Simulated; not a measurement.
# Ca4Sb2O: the cell at several levels of theory, part 2 of 2

Plane waves. The steps go on from the part before.

**3. Relaxation with r2SCAN**

It starts from the cell of step 2.

Contents of input.yaml:

```yaml
crystal:
  lattice:
    - [-2.3506145178, 2.3506145178, 8.1866612285]
    - [2.3506145178, -2.3506145178, 8.1866612285]
    - [2.3506145178, 2.3506145178, -8.1866612285]
  atoms:
    - { symbol: Ca, position: [0.5, 0.0, 0.5] }
    - { symbol: Ca, position: [0.0, 0.5, 0.5] }
    - { symbol: Ca, position: [0.3346070059, 0.3346070059, 0.0] }
    - { symbol: Ca, position: [0.6653929941, 0.6653929941, 0.0] }
    - { symbol: Sb, position: [0.1394840911, 0.1394840911, 0.0] }
    - { symbol: Sb, position: [0.8605159089, 0.8605159089, 0.0] }
    - { symbol: O, position: [0.5, 0.5, 0.0] }
kpoints:
  mp_grid: { grid: [8, 8, 8] }
hamiltonian:
  xc: r2scan
scf:
  occupations: { method: fermi_dirac, width: 0.02 }
relax:
  f_tol: 0.005
  cell: {}
```

Run with:

```sh
$ dft run input.yaml --threads 2 --pin off --max-ram 29491MiB --backend cpu --events-out ev --progress --plain --runs-dir out
```

Output:

```text
basis.fft_grid_basis auto: the FFT boxes are laid along the combinations [[1, 0, 1], [0, 1, 1], [0, 0, 1]] of the cell's own vectors, 4.701, 4.701 and 8.836 Å long. The dense box has 36×36×72 points. Along the cell's own vectors, as sized, it would have 72×72×72, 4.00 times as many. Of the 16 symmetry operations that the crystal satisfies within crystal.symmetry.tolerance (time reversal apart; of a slab, those that keep its plane) the dense box along the cell's own vectors carries 16, and the one as laid loses 12 of those. basis.fft_grid_basis: typed keeps the cell's own vectors: state it where this run's energies or levels are differenced outside the engine with another run's, or held beside a run that keeps those vectors.
Engine: dft, x86_64-unknown-linux-gnu
Pseudopotentials: kind: paw
Pseudopotential: Ca, paw, valence charge 10, recommended cutoff 500 eV (meta_gga), Ca.paw
Pseudopotential: Sb, paw, valence charge 15, recommended cutoff 500 eV (meta_gga), Sb.paw
Pseudopotential: O, paw, valence charge 6, recommended cutoff 500 eV (meta_gga), O.paw
Functional definition: r2SCAN
  parameter k0 = 0.174
  parameter k1 = 0.065
  parameter a1 = 4.9479
  exchange = r2scan_x(k0 = k0, k1 = k1, a1 = a1)
  correlation = r2scan_c
Crystal: 7 atoms, lattice volume = 180.938 Å³
Basis set: ecut = 500 eV, 4597 PW (Γ), FFT grids on a1+a3, a2+a3, a3, exchange–correlation on 144×144×288 points (64 copies of the dense FFT grid, shifted against one another)
Bands: 46, of which v1, the nominal top of the filled ones, is band 38 counted from 1 (37 counted from 0)
Symmetry: 16 space group operations
Space group: I4/mmm (ITA 139), of the structure as read, at distance tolerance 5.7e-5 Å
k-points: 59 of 512
Non-local potential: Ca, projectors of the file, l = 0: 3, l = 1: 2, l = 2: 2
Non-local potential: Sb, projectors of the file, l = 0: 2, l = 1: 2, l = 2: 2, l = 3: 2
Non-local potential: O, projectors of the file, l = 0: 2, l = 1: 2, l = 2: 1
PAW form: soft (Blöchl's): semilocal exchange-correlation on the pseudo side does not see the compensation charge
PAW frozen core: Ca, regenerated for the run's functional (the file was generated under x = pbe(κ = 0.804, μ = 0.2195149727645171), c = pbe(β = 0.06672455060314922))
PAW frozen core: Sb, regenerated for the run's functional (the file was generated under x = pbe(κ = 0.804, μ = 0.2195149727645171), c = pbe(β = 0.06672455060314922))
PAW frozen core: O, regenerated for the run's functional (the file was generated under x = pbe(κ = 0.804, μ = 0.2195149727645171), c = pbe(β = 0.06672455060314922))
PAW one-centre angular grid: Ca, 302 points (default); XC on 160 Gauss nodes
PAW one-centre angular grid: Sb, 590 points (default); XC on 160 Gauss nodes
PAW one-centre angular grid: O, 302 points (default); XC on 160 Gauss nodes
Initial density: superposition of atomic densities (neutral atoms: chi_scale 0, normalization atom), corrected by the library's trained network
Initial wavefunctions: pseudopotential atomic-orbital guess
Functional: x = r2scan, c = r2scan; τ floored in thin density (d = 2e-4 eV/Å³)
SCF iter   1: F=—  HF=-20863.739002 eV  |F-HF|=—  |Δ(HF+E_count)|=         —  Δρ=6.82e-3  dr2=1.15e-1  dr2_τ=6.88e-2  ethr=1.77e-3  ⟨swp⟩=12.3  Hψ=14095  notcnv=0  defer=4
preconditioner: auto → Resta (q_TF=auto, 2.361 Å⁻¹)  ε∞=4.7  [insulator: Δε(μ)=1.352 eV  Ē_g=6.709 eV  σ=0.020 eV  W_gap=1.00  n_scr=42 (ndim 8)  ℏωp=12.9 eV  f_vac=0.001  D(μ)=0.00/eV (n_scr^D=0)  ε∞_Penn≈4.7]
SCF iter   2: F=—  HF=-20863.952344 eV  |F-HF|=—  |Δ(HF+E_count)|=   2.13e-1  Δρ=3.32e-3  dr2=2.33e-2  dr2_τ=1.53e-3  ethr=1.51e-4  ⟨swp⟩=3.1  Hψ=5054  notcnv=0  defer=150
SCF iter   3: F=—  HF=-20863.948112 eV  |F-HF|=—  |Δ(HF+E_count)|=   4.23e-3  Δρ=1.04e-3  dr2=2.62e-3  dr2_τ=3.35e-4  ethr=3.07e-5  ⟨swp⟩=3.2  Hψ=4906  notcnv=0  defer=91
automatic band count: iteration 3 solves 45 bands in place of 46: the levels show a gap, and the empty bands left out lie too high to hold charge; the band table lists the bands solved (type scf.n_extra_bands for more)
SCF iter   4: F=—  HF=-20863.948101 eV  |F-HF|=—  |Δ(HF+E_count)|=   1.09e-5  Δρ=5.15e-4  dr2=3.73e-4  dr2_τ=5.26e-5  ethr=3.45e-6  ⟨swp⟩=2.0  Hψ=3589  notcnv=0  defer=91
SCF iter   5: F=—  HF=-20863.948170 eV  |F-HF|=—  |Δ(HF+E_count)|=   6.84e-5  Δρ=1.54e-4  dr2=4.92e-5  dr2_τ=3.33e-6  ethr=4.91e-7  ⟨swp⟩=2.0  Hψ=3235  notcnv=0  defer=91
SCF iter   6: F=—  HF=-20863.948305 eV  |F-HF|=—  |Δ(HF+E_count)|=   1.36e-4  Δρ=2.66e-5  dr2=2.74e-6  dr2_τ=1.08e-7  ethr=6.47e-8  ⟨swp⟩=2.0  Hψ=3336  notcnv=0  defer=91
SCF iter   7: F=—  HF=-20863.948306 eV  |F-HF|=—  |Δ(HF+E_count)|=   9.42e-7  Δρ=1.52e-5  dr2=6.15e-7  dr2_τ=2.47e-8  ethr=3.61e-9  ⟨swp⟩=2.1  Hψ=4462  notcnv=0  defer=91
SCF iter   8: F=-20863.948307 eV  HF=-20863.948307 eV  |F-HF|=1.08e-8  |Δ(HF+E_count)|=   1.33e-7  Δρ=2.91e-6  dr2=2.00e-8  dr2_τ=1.05e-9  ethr=1.32e-10  ⟨swp⟩=3.0  Hψ=9274  notcnv=0
SCF 1 converged in 8 iterations: F = -20863.948307 eV  dr2 = 2.00e-8
relax step   1: F+E_penalty+E_count = -20863.94830658 eV  Δ(F+E_penalty+E_count) = +0.000e0 eV  max|allowed force component| = 6.277e-2 eV/Å  Δτ_max = 0.0000 Å  P = -0.676 GPa  Ω = 180.938 Å³  (8 SCF iters, dr2 threshold 1.00e-7 eV, accepted)
Crystal: 7 atoms, lattice volume = 177.738 Å³
Basis set: ecut = 500 eV, 4461 PW (Γ), FFT grids on a1+a3, a2+a3, a3, exchange–correlation on 144×144×288 points (64 copies of the dense FFT grid, shifted against one another)
Initial density: handed on by an earlier stage of this run
Initial wavefunctions: those handed on with the density
iter 1 solved again at ethr=2.55e-6 eV; its pass at ethr=3.10e-3 eV (dr2=1.94e-3 eV) is discarded
SCF iter   1: F=—  HF=-20863.931114 eV  |F-HF|=—  |Δ(HF+E_count)|=         —  Δρ=7.41e-4  dr2=2.10e-3  dr2_τ=1.81e-2  ethr=2.55e-6  ⟨swp⟩=2.5  Hψ=14166  notcnv=0
automatic band count: iteration 1 solves 43 bands in place of 46: the levels show a gap, and the empty bands left out lie too high to hold charge; the band table lists the bands solved (type scf.n_extra_bands for more)
preconditioner: auto → Resta (q_TF=auto, 2.368 Å⁻¹)  ε∞=5.4  [insulator: Δε(μ)=1.253 eV  Ē_g=6.200 eV  σ=0.020 eV  W_gap=1.00  n_scr=42 (ndim 8)  ℏωp=13.1 eV  f_vac=0.002  D(μ)=0.00/eV (n_scr^D=0)  ε∞_Penn≈5.4]
SCF iter   2: F=—  HF=-20863.952231 eV  |F-HF|=—  |Δ(HF+E_count)|=   2.11e-2  Δρ=5.31e-4  dr2=8.06e-4  dr2_τ=3.29e-5  ethr=2.55e-6  ⟨swp⟩=2.2  Hψ=5084  notcnv=0
SCF iter   3: F=—  HF=-20863.952160 eV  |F-HF|=—  |Δ(HF+E_count)|=   7.13e-5  Δρ=4.03e-4  dr2=2.50e-4  dr2_τ=4.42e-5  ethr=1.06e-6  ⟨swp⟩=3.1  Hψ=5446  notcnv=0
SCF iter   4: F=—  HF=-20863.952253 eV  |F-HF|=—  |Δ(HF+E_count)|=   9.26e-5  Δρ=1.02e-4  dr2=2.25e-5  dr2_τ=2.09e-6  ethr=3.29e-7  ⟨swp⟩=2.0  Hψ=3059  notcnv=0
SCF iter   5: F=—  HF=-20863.952256 eV  |F-HF|=—  |Δ(HF+E_count)|=   3.39e-6  Δρ=3.83e-5  dr2=4.21e-6  dr2_τ=3.71e-7  ethr=2.96e-8  ⟨swp⟩=3.0  Hψ=5299  notcnv=0
SCF iter   6: F=-20863.952257 eV  HF=-20863.952257 eV  |F-HF|=1.08e-7  |Δ(HF+E_count)|=   1.20e-6  Δρ=1.05e-5  dr2=3.55e-7  dr2_τ=6.68e-9  ethr=9.21e-10  ⟨swp⟩=3.0  Hψ=10175  notcnv=0
SCF 2 converged in 6 iterations: F = -20863.952257 eV  dr2 = 3.55e-7
relax step   2: F+E_penalty+E_count = -20863.95225721 eV  Δ(F+E_penalty+E_count) = -3.951e-3 eV  max|allowed force component| = 7.162e-2 eV/Å  Δτ_max = 0.0137 Å  P = +0.327 GPa  Ω = 177.738 Å³  energy of the carried Pulay correction = +3.953e-4 eV  (6 SCF iters, dr2 threshold 7.00e-7 eV, accepted)
Crystal: 7 atoms, lattice volume = 178.655 Å³
Basis set: ecut = 500 eV, 4493 PW (Γ), FFT grids on a1+a3, a2+a3, a3, exchange–correlation on 144×144×288 points (64 copies of the dense FFT grid, shifted against one another)
iter 1 solved again at ethr=4.49e-7 eV; its pass at ethr=3.10e-3 eV (dr2=3.41e-4 eV) is discarded
SCF iter   1: F=—  HF=-20863.948193 eV  |F-HF|=—  |Δ(HF+E_count)|=         —  Δρ=4.25e-4  dr2=3.29e-4  dr2_τ=7.85e-3  ethr=4.49e-7  ⟨swp⟩=3.0  Hψ=13454  notcnv=0
automatic band count: iteration 1 solves 43 bands in place of 46: the levels show a gap, and the empty bands left out lie too high to hold charge; the band table lists the bands solved (type scf.n_extra_bands for more)
preconditioner: auto → Resta (q_TF=auto, 2.366 Å⁻¹)  ε∞=5.4  [insulator: Δε(μ)=1.272 eV  Ē_g=6.201 eV  σ=0.020 eV  W_gap=1.00  n_scr=42 (ndim 8)  ℏωp=13.0 eV  f_vac=0.004  D(μ)=0.00/eV (n_scr^D=0)  ε∞_Penn≈5.4]
SCF iter   2: F=—  HF=-20863.953635 eV  |F-HF|=—  |Δ(HF+E_count)|=   5.44e-3  Δρ=3.07e-4  dr2=1.64e-4  dr2_τ=8.46e-6  ethr=4.33e-7  ⟨swp⟩=3.0  Hψ=5137  notcnv=0
SCF iter   3: F=—  HF=-20863.953736 eV  |F-HF|=—  |Δ(HF+E_count)|=   1.01e-4  Δρ=1.27e-4  dr2=2.84e-5  dr2_τ=2.89e-6  ethr=2.16e-7  ⟨swp⟩=2.0  Hψ=3953  notcnv=0
SCF iter   4: F=—  HF=-20863.953734 eV  |F-HF|=—  |Δ(HF+E_count)|=   2.23e-6  Δρ=4.24e-5  dr2=2.83e-6  dr2_τ=4.28e-7  ethr=3.74e-8  ⟨swp⟩=2.0  Hψ=3245  notcnv=0
SCF iter   5: F=—  HF=-20863.953735 eV  |F-HF|=—  |Δ(HF+E_count)|=   8.20e-7  Δρ=1.57e-5  dr2=5.22e-7  dr2_τ=5.20e-8  ethr=3.72e-9  ⟨swp⟩=3.0  Hψ=4543  notcnv=0
SCF iter   6: F=-20863.953735 eV  HF=-20863.953735 eV  |F-HF|=1.65e-8  |Δ(HF+E_count)|=   9.73e-8  Δρ=7.26e-6  dr2=9.24e-8  dr2_τ=6.98e-9  ethr=4.22e-10  ⟨swp⟩=4.7  Hψ=7985  notcnv=0
SCF 3 converged in 6 iterations: F = -20863.953735 eV  dr2 = 9.24e-8
relax step   3: F+E_penalty+E_count = -20863.95373487 eV  Δ(F+E_penalty+E_count) = -1.478e-3 eV  max|allowed force component| = 1.351e-2 eV/Å  Δτ_max = 0.0106 Å  P = +0.013 GPa  Ω = 178.655 Å³  energy of the carried Pulay correction = +2.813e-4 eV  (6 SCF iters, dr2 threshold 3.21e-7 eV, accepted)
Crystal: 7 atoms, lattice volume = 178.750 Å³
iter 1 solved again at ethr=4.11e-8 eV; its pass at ethr=3.10e-3 eV (dr2=3.12e-5 eV) is discarded
SCF iter   1: F=—  HF=-20863.953247 eV  |F-HF|=—  |Δ(HF+E_count)|=         —  Δρ=1.23e-4  dr2=4.48e-5  dr2_τ=7.65e-4  ethr=4.11e-8  ⟨swp⟩=4.3  Hψ=13862  notcnv=0
automatic band count: iteration 1 solves 43 bands in place of 46: the levels show a gap, and the empty bands left out lie too high to hold charge; the band table lists the bands solved (type scf.n_extra_bands for more)
preconditioner: auto → Resta (q_TF=auto, 2.366 Å⁻¹)  ε∞=5.4  [insulator: Δε(μ)=1.273 eV  Ē_g=6.197 eV  σ=0.020 eV  W_gap=1.00  n_scr=42 (ndim 8)  ℏωp=13.0 eV  f_vac=0.003  D(μ)=0.00/eV (n_scr^D=0)  ε∞_Penn≈5.4]
SCF iter   2: F=—  HF=-20863.953641 eV  |F-HF|=—  |Δ(HF+E_count)|=   3.94e-4  Δρ=7.68e-5  dr2=1.20e-5  dr2_τ=5.60e-7  ethr=4.11e-8  ⟨swp⟩=2.2  Hψ=4809  notcnv=0
SCF iter   3: F=—  HF=-20863.953637 eV  |F-HF|=—  |Δ(HF+E_count)|=   3.99e-6  Δρ=3.10e-5  dr2=1.24e-6  dr2_τ=2.88e-7  ethr=1.57e-8  ⟨swp⟩=2.0  Hψ=4425  notcnv=0
SCF iter   4: F=—  HF=-20863.953765 eV  |F-HF|=—  |Δ(HF+E_count)|=   1.28e-4  Δρ=1.40e-5  dr2=3.02e-7  dr2_τ=5.70e-8  ethr=1.63e-9  ⟨swp⟩=2.0  Hψ=3922  notcnv=0
SCF iter   5: F=—  HF=-20863.953765 eV  |F-HF|=—  |Δ(HF+E_count)|=   7.89e-9  Δρ=3.31e-6  dr2=4.11e-8  dr2_τ=3.65e-9  ethr=3.98e-10  ⟨swp⟩=2.0  Hψ=3059  notcnv=0
SCF iter   6: F=-20863.953765 eV  HF=-20863.953765 eV  |F-HF|=1.86e-9  |Δ(HF+E_count)|=   3.63e-9  Δρ=1.29e-6  dr2=6.18e-9  dr2_τ=1.68e-10  ethr=1.50e-11  ⟨swp⟩=5.0  Hψ=8441  notcnv=0
SCF 4 converged in 6 iterations: F = -20863.953765 eV  dr2 = 6.18e-9
relax step   4: F+E_penalty+E_count = -20863.95376474 eV  Δ(F+E_penalty+E_count) = -2.987e-5 eV  max|allowed force component| = 2.134e-3 eV/Å  Δτ_max = 0.0025 Å  P = -0.011 GPa  Ω = 178.750 Å³  energy of the carried Pulay correction = +2.695e-4 eV  (6 SCF iters, dr2 threshold 1.14e-8 eV, accepted)
Initial wavefunctions: pseudopotential atomic-orbital guess (no wavefunctions were taken with the density)
iter 1 solved again at ethr=5.17e-7 eV; its pass at ethr=3.10e-3 eV (dr2=3.93e-4 eV) is discarded
SCF iter   1: F=—  HF=-20863.953372 eV  |F-HF|=—  |Δ(HF+E_count)|=         —  Δρ=1.77e-5  dr2=5.32e-8  dr2_τ=2.11e-7  ethr=5.17e-7  ⟨swp⟩=3.4  Hψ=20863  notcnv=0
eigensolver tolerance schedule: the retry pair's looser diagonalisation over-reported the residual by 7381.56 of it (diagonalisation noise at an unbounded share of the residual, at the tolerance the schedule requests for it); recorded, not acted on — ethr = c·dr2/N_el stays at c = 1.0e-1
preconditioner: auto → Resta (q_TF=auto, 2.366 Å⁻¹)  ε∞=4.9  [insulator: Δε(μ)=1.272 eV  Ē_g=6.581 eV  σ=0.020 eV  W_gap=1.00  n_scr=42 (ndim 8)  ℏωp=13.0 eV  f_vac=0.003  D(μ)=0.00/eV (n_scr^D=0)  ε∞_Penn≈4.9]
SCF iter   2: F=—  HF=-20863.953498 eV  |F-HF|=—  |Δ(HF+E_count)|=   1.26e-4  Δρ=9.45e-6  dr2=1.59e-8  dr2_τ=1.73e-8  ethr=7.00e-11  ⟨swp⟩=3.1  Hψ=6310  notcnv=0
SCF iter   3: F=—  HF=-20863.953498 eV  |F-HF|=—  |Δ(HF+E_count)|=   3.26e-8  Δρ=1.19e-6  dr2=1.50e-9  dr2_τ=4.56e-10  ethr=2.09e-11  ⟨swp⟩=3.0  Hψ=4956  notcnv=0
SCF iter   4: F=—  HF=-20863.953498 eV  |F-HF|=—  |Δ(HF+E_count)|=  2.91e-11  Δρ=3.09e-7  dr2=1.78e-10  dr2_τ=3.01e-11  ethr=1.97e-12  ⟨swp⟩=2.0  Hψ=3347  notcnv=0
SCF iter   5: F=-20863.953498 eV  HF=-20863.953498 eV  |F-HF|=3.64e-12  |Δ(HF+E_count)|=    0.00e0  Δρ=1.57e-7  dr2=4.96e-11  dr2_τ=4.08e-12  ethr=1.00e-12  ⟨swp⟩=4.9  Hψ=8298  notcnv=0
SCF 5 converged in 5 iterations: F = -20863.953498 eV  dr2 = 4.96e-11
relax step   5: F+E_penalty+E_count = -20863.95349796 eV  Δ(F+E_penalty+E_count) = +2.668e-4 eV  max|allowed force component| = 2.183e-3 eV/Å  Δτ_max = 0.0000 Å  P = -0.011 GPa  Ω = 178.750 Å³  stress off target by 1.19e-2 GPa  SCF on the basis re-selected at this cell (its energy is not comparable with the rows above)  (5 SCF iters)
basis re-selected at this cell: Δ(F+E_penalty+E_count) = +2.668e-4 eV, ΔP = -0.000 GPa vs the last step (what re-selecting the basis moved, of the pressure what is left beyond the Pulay correction that the steps carried, after the strain that the cell walked since its last selection, with what the two solves' SCF thresholds leave and, on support functions, any second-order correction that the steps lacked; it is no measure of the basis error at this ecutwfc). This SCF's stress stands 1.19e-2 GPa from its target on what of the cell is left free (relax.cell.stress_tol is 5.00e-2 GPa) and its largest allowed force component is 2.18e-3 eV/Å (relax.f_tol is 5.00e-3 eV/Å): within both
SCF converged after 5 iterations
Free energy (F): -20863.953498 eV
Harris-Foulkes:  -20863.953498 eV  (|F-HF|=3.64e-12)
Internal energy: -20863.953498 eV  (E = F + TS)
E sigma→0 (E₀):  -20863.953498 eV
Fermi energy:    8.611038 eV
--- Per-component energies (eV) ---
  E_band       = -945.355752
  E_kinetic    = 1705.539861
  E_local      = -6774.271279  (includes V_loc(G=0)·N_el)
  E_nonlocal   = 1028.137549
  E_hartree    = 2710.986444
  E_xc         = -878.716619
  E_vxc        = -1091.134151  (∫ρ·V_xc dr)
  E_paw        = -12822.587499  (= ΣΔE_a)
  E_vpaw       = -1302.663512  (= ΣTr[D̂ρ^β])
  E_aug_tail   = 0.001001  (compensation charges beyond the density's cutoff)
  E_vtau       = 67.061743  (kinetic-family band-sum trace: ∫τ·v_τ [+ j·A + Jᵃ·Aᵃ] dr)
  E_ewald      = -5833.140427
  E_core_change = 0.097472  (= ΣΔE_core)
  E_smearing   = -0.000000  (= −TS)
  E_closure    = -0.000000  (closes the sum)
  Σ components = -20863.953498   (vs F -20863.953498, Δ=0.00e0)
--- Forces (eV/Å), atoms counted from 1 ---
  atom   1  Ca     0.00000000     0.00000000     0.00000000
  atom   2  Ca     0.00000000    -0.00000000    -0.00000000
  atom   3  Ca     0.00000000     0.00000000     0.00218253
  atom   4  Ca     0.00000000     0.00000000    -0.00218253
  atom   5  Sb     0.00000000     0.00000000     0.00173105
  atom   6  Sb    -0.00000000     0.00000000    -0.00173105
  atom   7  O      0.00000000    -0.00000000    -0.00000000
  max |Σ_I F_I| component: 8.89e-18 eV/Å
--- Stress (GPa, compression-positive) ---
       -0.010800       0.000000       0.000000
        0.000000      -0.010800      -0.000000
        0.000000      -0.000000      -0.011898
  P = ⅓ Tr σ = -0.0112 GPa (-0.112 kbar)
--- Relaxed structure (4 steps of the walk, 4 accepted, 1 SCFs on fresh bases) ---
  F+E_penalty+E_count = -20863.95349796 eV   max|allowed force component| = 2.183e-3 eV/Å   (the final SCF, on the basis selected at the relaxed cell)
  cell:  # Å, volume = 178.7501 Å³
    - [-2.34228289589088, 2.34228289589088, 8.145310984409267]
    - [2.34228289589088, -2.34228289589088, 8.145310984409267]
    - [2.34228289589088, 2.34228289589088, -8.145310984409267]
  atoms:
    - { symbol: Ca, position: [0.49999999999999994, 3.783863050338169e-21, 0.49999999999999994] }
    - { symbol: Ca, position: [3.7838630503381866e-21, 0.49999999999999994, 0.49999999999999994] }
    - { symbol: Ca, position: [0.3348396072097064, 0.3348396072097064, 1.0039825541419171e-34] }
    - { symbol: Ca, position: [0.6651603927902936, 0.6651603927902936, 9.132058946679755e-36] }
    - { symbol: Sb, position: [0.13914587807334045, 0.13914587807334045, 2.3749481292795113e-36] }
    - { symbol: Sb, position: [0.8608541219266594, 0.8608541219266594, 8.899727844007467e-36] }
    - { symbol: O, position: [0.5, 0.5, -6.909455635700789e-35] }
```

Run time: 77 s. Hardware: 2 threads of AMD EPYC 7R13 (Zen 3), shared host; peak memory 1.2 GiB.

Ionic steps:

| step | energy change (meV/atom) | largest force (eV/Å) | pressure (GPa) | volume (Å³/atom) |
| --- | --- | --- | --- | --- |
| 1 | 0.0 | 0.0628 | -0.68 | 25.848 |
| 2 | -0.6 | 0.0716 | 0.33 | 25.391 |
| 3 | -0.8 | 0.0135 | 0.01 | 25.522 |
| 4 | -0.8 | 0.0021 | -0.01 | 25.536 |
| 5 | -0.7 | 0.0022 | -0.01 | 25.536 |

The table lists every geometry solved, with passes on a fresh basis, whose energies don't compare exactly with the rows above.

|  | before | after | change |
| --- | --- | --- | --- |
| a (Å) | 4.701 | 4.685 | -0.35 % |
| c (Å) | 16.373 | 16.291 | -0.51 % |
| volume (Å³/atom) | 25.848 | 25.536 | -1.21 % |
| shortest distance (Å) | 2.351 | 2.342 | -0.35 % |
| space group | I4/mmm | I4/mmm | same |

**4. The cells side by side**

What follows sums up all 2 parts.

| level | a (Å) | c (Å) | volume (Å³/atom) | space group | SCF geometries |
| --- | --- | --- | --- | --- | --- |
| PBE | 4.701 | 16.373 | 25.848 | I4/mmm | 5 |
| r2SCAN | 4.685 | 16.291 | 25.536 | I4/mmm | 5 |

From the start to the first minimum the volume moved by +1.2 %. The volume runs from r2SCAN (least) to PBE (most), a spread of 1.2 %, or 0.4 % in length if all axes shared it alike.
